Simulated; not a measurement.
Z2 indices of TlI (computed with an electronic-structure code)

Space group Cmcm (No. 63), 4 atoms in the cell of the first input below: a = 6.854 Å, b = 6.854 Å, c = 5.251 Å, α = 90.00°, β = 90.00°, γ = 140.95°.

The structure is a measured one, not always of the ambient phase, taken without relaxation (pressure 1.2 GPa with this functional, without spin–orbit coupling). Functional: PBE.

Input:

```yaml
crystal:
  lattice:
    - [2.290999854, -6.4599995883, 0.0]
    - [2.290999854, 6.4599995883, 0.0]
    - [0.0, 0.0, 5.2509996653]
  atoms:
    - { symbol: Tl, position: [0.608, 0.392, 0.25] }
    - { symbol: Tl, position: [0.392, 0.608, 0.75] }
    - { symbol: I, position: [0.8667, 0.1333, 0.25] }
    - { symbol: I, position: [0.1333, 0.8667, 0.75] }
basis:
  ecutwfc: 420
  ecutrho_ratio: 4
kpoints:
  mp_grid: { grid: [4, 4, 4] }
hamiltonian:
  xc: pbe
scf:
  occupations: { method: gaussian, width: 0.05 }
output:
  forces: true
  stress: true
  eigenvalues: true
  populations: true
  topological_invariants: true
magnetization:
  noncollinear: true
  spin_orbit: true
```

```bash
dft run input.yaml --threads 8 --pin off --max-ram 15360MiB --backend cpu --events-out ev --progress --plain --runs-dir out
```

Time: 87 s on 8 threads of Arm Neoverse V1, on a shared host, peak memory 1.8 GiB.

Without spin–orbit coupling the gap on a 8×8×6 mesh is 2.18 eV. With it, in a separate run (self-consistent on 6×6×6, bands on 10×10×8), a gap of 1.56 eV parts the filled from the empty bands, against 1.68 eV on its self-consistent mesh (a gap on a mesh is an upper bound, as the edges may lie between its points, so gaps on unlike meshes don't measure the coupling's effect alone). The indices are those of the lowest 60 bands, and their direct separation from the next band is open.

Odd-parity bands among them at the eight time-reversal-invariant momenta (inversion centre at 0.000 0.000 0.000):

| k | odd bands |
| --- | --- |
| 0.0 0.0 0.0 | 30 |
| 0.0 0.0 0.5 | 30 |
| 0.0 0.5 0.0 | 30 |
| 0.0 0.5 0.5 | 30 |
| 0.5 0.0 0.0 | 30 |
| 0.5 0.0 0.5 | 30 |
| 0.5 0.5 0.0 | 30 |
| 0.5 0.5 0.5 | 30 |

What are the Z2 indices by the rule of Fu and Kane?

Each Kramers pair counts once, so δ = (−1)^(odd bands / 2): −, −, −, −, −, −, −, −. The product of all eight gives ν0, the products over the planes k_i = 1/2 the weak indices: (0;000). The Wilson-loop planes give (0;000).

The cell is scaled in volume by 0.96 and 1.05 with the atoms carried along. Do the indices change?

No.

| volume ratio | pressure with spin–orbit coupling (GPa) | smallest direct separation sampled (eV) | at k | separation | Z2 |
| --- | --- | --- | --- | --- | --- |
| 0.96 | 1.9 | 1.636 | 0.49 0.51 0.38 | open | (0;000) |
| 1.00 | 1.0 | 1.716 | 0.49 0.51 0.38 | open | (0;000) |
| 1.05 | 0.1 | 1.798 | 0.49 0.51 0.38 | open | (0;000) |

Caveats: Kohn–Sham gaps are too small; Z2 indices don't see topology that rests on crystal symmetry, and an even number of inversions cancels.

TlI is an ordinary insulator at all three volumes, with no band inversion indicated. Inversion exchanges the two Tl atoms and likewise the two I atoms, so filled atomic shells give equally many even and odd combinations at each invariant momentum. The count of 30 odd bands among 60 is just this atomic limit, and the uniformly negative δ carries no topological meaning. The equal counts also make the strong inversion-based indicator of higher-order topology vanish.

This fits the ionic picture of Tl⁺ with a filled 6s shell and I⁻ with a filled 5p shell, below empty states mainly of Tl 6p character. Spin–orbit coupling splits the p states but leaves this order intact. The direct separation shrinks steadily on compression, probably because stronger overlap widens the bands and pushes up the antibonding Tl 6s–I 5p states, yet it stays far from closing. The smaller overall gap at the original volume suggests an indirect one. Uniform scaling doesn't test shear or a change to the CsCl-type structure.
